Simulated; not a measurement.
Structure: an 8-atom cell of TlInTe2 started from a crystallographic database, at its r2SCAN+rVV10 minimum. It is tetragonal, I4/mcm (No. 140); conventional cell a = 8.523 Å, c = 7.222 Å, 32.79 Å³ an atom. Around Tl lie 2 Tl at 3.61 Å and 8 Te at 3.61 Å; around In lie 4 Te at 2.83 Å; around Te lie 2 In at 2.83 Å and 4 Tl at 3.61 Å.

The questions ask for values computed with an electronic-structure code on this geometry. (Simulation; no magnetic order is allowed.)

Task: What gap does PBE give, and where are the band edges?

Result: PBE gives an indirect gap of 0.42 eV, from M to X–P (0.50 of the way from X); the least direct gap is 0.62 eV at Z₀–M (0.20 of the way from Z₀).

Task: How does the gap change from PBE to r2SCAN (6×6×6)?

Result: With r2SCAN the valence top lies at M and the conduction bottom at X–P (0.52 of the way from X), 0.73 eV higher; the smallest vertical gap, at Z₀–M (0.20 of the way from Z₀), is 0.96 eV. The gap differs by +0.31 eV from PBE's.

Task: What does HSE06 give for the gap (4×4×4 mesh)?

Result: The HSE06 gap is indirect, 0.93 eV (M to X–P (0.52 of the way from X)), below the direct gap of 1.08 eV at Z₀–M (0.20 of the way from Z₀). The gap differs by +0.51 eV from PBE's.

Task: How does the gap change from PBE to PBE0 (4×4×4)?

Result: With PBE0 the valence top lies at M and the conduction bottom at X–P (0.52 of the way from X), 1.51 eV higher; the smallest vertical gap, at Z₀–M (0.20 of the way from Z₀), is 1.66 eV. The gap differs by +1.09 eV from PBE's.

Task: What do these levels agree on?

Result: r2SCAN covers 60 % of the step from PBE to HSE06. Among these functionals the gap stays indirect.

Where an edge lies off the special points, it is a point of the mesh or the k point where a search put PBE's edge or least direct gap, reused for the other functionals, whose own edges may lie a little apart; PBE's own value is read along its path and can be a few hundredths of an eV high.

Timing: 7 timed runs behind this (inputs of 8 atoms) took 9.2 s to 2.2 min of wall time each (median 26 s), on 2 threads of AMD EPYC 7R13 (Zen 3), plus one NVIDIA H100 GPU for 3 of the runs. Of these: PBE band structure, 21 s on 2 threads; r2SCAN single point, 26 s on 2 threads; r2SCAN+rVV10 relaxation, 73 s on 2 threads; HSE06 single point, 2.1 min on one NVIDIA H100 GPU, with 2 threads; PBE0 single point, 2.2 min on one NVIDIA H100 GPU, with 2 threads. This isn't a like-for-like benchmark. The hosts were shared, so the times are rough. The program was a development build.
